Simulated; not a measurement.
# AlP (F-43m) as a strained film

```
Al P
1.0
     2.73512    2.73512    0.00000
    -2.73512    2.73512    0.00000
     0.00000    2.73512    2.73512
Al P
1 1
Direct
  0.00000 0.00000 0.00000
  0.75000 0.25000 0.50000
```

This cell was relaxed by PAW under PBEsol. A film on a (001) substrate is mimicked by stretching x and y by ε∥; the length along z and the atoms then relax by PAW (default files of the program, cutoff 420 eV, stress met within about 0.05 GPa). Stress and levels come from PBEsol, all-electron LAPW, scalar-relativistic; k mesh 8×8×8, fixed occupations, basis error target 0.5 meV/atom. Conduction levels are in eV over the valence top, at fixed fractional wave vectors.

| ε∥ (%) | ε⊥ (%) | σ∥ (GPa, tension positive) | X ⊥ z | X ∥ z | L (oblique) | Γ | 2nd valence level at Γ | 3rd |
| --- | --- | --- | --- | --- | --- | --- | --- | --- |
| -2.0 | 2.024 | -2.63 | 1.275 | 1.492 | 2.657 | 3.234 | 0.000 | -0.206 |
| -1.0 | 1.030 | -1.25 | 1.365 | 1.472 | 2.696 | 3.192 | 0.000 | -0.100 |
| -0.5 | 0.523 | -0.59 | 1.409 | 1.463 | 2.704 | 3.170 | 0.000 | -0.049 |
| 0.0 | 0.000 | 0.04 | 1.452 | 1.452 | 2.706 | 3.147 | 0.000 | 0.000 |
| 0.5 | -0.510 | 0.67 | 1.448 | 1.396 | 2.654 | 3.074 | -0.047 | -0.047 |
| 1.0 | ? | ? | ? | ? | ? | ? | ? | ? |
| 2.0 | -2.114 | 2.41 | 1.440 | 1.234 | 2.474 | 2.861 | -0.180 | -0.180 |

The last two columns are counted from the highest valence level at Γ.

Q: How does the film contract along z, and how stiff is it in the plane?

A: Quadratic fits through the 6 rows shown have slopes dε⊥/dε∥ = -1.035 and dσ∥/dε∥ = 125.8 GPa at zero strain. Elasticity asks −2C12/C11 = -1.037 and C11 + C12 − 2C12²/C11 = 125.7 GPa, from PAW constants C11 = 128.2, C12 = 66.4 GPa. At the level of the σ∥ column the films keep up to 0.02 GPa along z against the unstrained cell, and the constants are scalar-relativistic PAW values, so part of the difference is the change of level.

Q: Which shear deformation potential b does the valence splitting give?

A: Without spin-orbit coupling the single level moves against the pair by 3b(ε⊥ − ε∥): -0.0494 eV at ε⊥ − ε∥ = 0.01023 and 0.0469 eV at -0.01010, so b = -1.58 eV.

Q: And the uniaxial potential of the lowest valleys?

A: The valley along z moves against those in the plane by Ξu(ε⊥ − ε∥): from 0.0536 to -0.0520 eV between the two smallest strains, so Ξu = 5.19 eV.

Q: Fill the row at ε∥ = 1.0 %.

A: The fits give ε⊥ = -1.041 % and σ∥ = 1.27 GPa. Computed: ε⊥ (%) = -1.037, σ∥ (GPa, tension positive) = 1.26, X ⊥ z = 1.444, X ∥ z = 1.340, L (oblique) = 2.598, Γ = 3.003, 2nd valence level at Γ = -0.093, 3rd = -0.093. The levels have a kink at zero strain, where another valence state takes the top, so one parabola doesn't fit them.

Q: What is the slope of the gap under small compression and under small tension?

A: dE_g/dε∥ is 87 meV per % on the compressed side and -113 on the stretched side, so the gap falls either way. The lowest conduction level lies at X ⊥ z under the strongest compression and at X ∥ z under the strongest tension.

Caveats: the frozen-core PAW files of the relaxations were fitted under PBE, their cores solved anew for this functional; semilocal gaps are low, and the spacing of valleys can be off by tenths of an eV; levels are read at fixed fractional k, so an edge that moves off these points is missed; with spin-orbit coupling the valence top splits by 2|b| and not 3|b| times the shear while that is small against the spin-orbit gap, so the gap's slopes differ from these.

Timing: 15 timed runs behind this (inputs of 2 atoms) took 5.9 to 28 s of wall time each (median 8.1 s), on one thread of Arm Neoverse V1 or Arm Neoverse V2. Among them: PBEsol relaxation (7 runs), 6.5 to 8.1 s each; PBEsol elastic-constant run, 28 s. Launch command: `dft run input.yaml --threads 1 --pin off --max-ram 3072MiB --backend cpu --events-out ev --progress --plain --runs-dir out`. Each time covers all that its run computed. The hosts were shared, so the times are rough. The program was a development build.
